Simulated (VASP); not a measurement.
Crystal: La2Bi2S4OF.

```
CELL_PARAMETERS angstrom
4.10958 0.00000 0.00000
0.00000 4.10958 0.00000
0.00000 0.00000 13.15014
ATOMIC_POSITIONS crystal
La 0.50000 0.00000 0.10603
La 0.00000 0.50000 0.89397
Bi 0.50000 0.00000 0.61649
Bi 0.00000 0.50000 0.38351
S 0.50000 0.00000 0.37811
S 0.00000 0.50000 0.62189
S 0.50000 0.00000 0.81665
S 0.00000 0.50000 0.18335
O 0.50000 0.50000 0.00000
F 0.00000 0.00000 0.00000
```

The cell comes from a database or a generator and needn't be the stable form of this composition.

* Program: VASP 6.6.1
* Task: relaxation of cell and atoms
* Functional: PBEsol
* Potentials or basis: VASP PAW PBE potentials, release 64 (La, Bi_d, S, O, F)
* Cutoff: 600 eV
* k mesh: 8 × 8 × 2
* Occupations: gaussian, width 0.03 eV
* Spin: no spin polarisation

At the start: pressure -3.4 GPa; volume 22.21 Å³/atom.

Problem. Where does the relaxation end?

Solution. Over 26 steps the energy falls by 10.4 meV/atom and the volume is 21.36 Å³/atom (-3.8 %); space group P-4m2 (No. 115, to 0.05 Å).

Step by step:
```csv
step,energy change (eV),largest force (eV/Å),pressure (GPa),volume (Å³)
1,0.0000,0.1965,-3.36,222.09
2,-0.0392,0.4609,2.95,207.45
3,-0.0968,0.1582,-0.02,213.62
4,-0.0968,0.1672,0.03,213.45
5,-0.0996,0.0674,0.07,213.25
6,-0.0997,0.0921,0.07,213.18
7,-0.1009,0.0616,-0.03,213.42
8,-0.1013,0.0621,-0.16,213.66
9,-0.1021,0.0525,-0.03,213.34
10,-0.1023,0.0665,0.07,213.08
11,-0.1030,0.0338,0.08,213.12
12,-0.1034,0.0324,0.08,213.16
13,-0.1035,0.0343,0.08,213.17
14,-0.1038,0.0289,-0.06,213.59
15,-0.1038,0.0287,-0.06,213.60
16,-0.1040,0.0175,-0.01,213.47
17,-0.1040,0.0193,0.00,213.46
18,-0.1041,0.0128,0.04,213.40
19,-0.1041,0.0064,0.07,213.32
20,-0.1041,0.0237,-0.01,213.55
21,-0.1041,0.0208,-0.01,213.52
22,-0.1041,0.0173,0.00,213.48
23,-0.1041,0.0152,0.02,213.45
24,-0.1041,0.0188,0.03,213.47
25,-0.1041,0.0190,0.04,213.48
26,-0.1042,0.0094,-0.02,213.60
```

Final structure:
```
La Bi S O F
1.0
     4.03859    0.00000    0.00000
     0.00000    4.03859    0.00000
     0.00000    0.00000   13.09621
La Bi S O F
2 2 4 1 1
Direct
  0.50000 0.00000 0.10649
  0.00000 0.50000 0.89351
  0.50000 0.00000 0.61496
  0.00000 0.50000 0.38504
  0.50000 0.00000 0.38145
  0.00000 0.50000 0.61855
  0.50000 0.00000 0.81487
  0.00000 0.50000 0.18513
  0.50000 0.50000 0.00000
  0.00000 0.00000 0.00000
```

Caveat: the PAW data sets were made with another functional, which shifts forces and pressure a little; an odd number of electrons without spin polarisation forces a metal; a magnetic or distorted state may lie lower.

Run time: the PBEsol cell relaxation behind this (10 atoms in its input) needed 21 min on 4 MPI ranks of AMD EPYC 9R45 (Zen 5). Command: `mpirun -np 4 vasp_std > vasp.out`. The host was shared with other jobs.
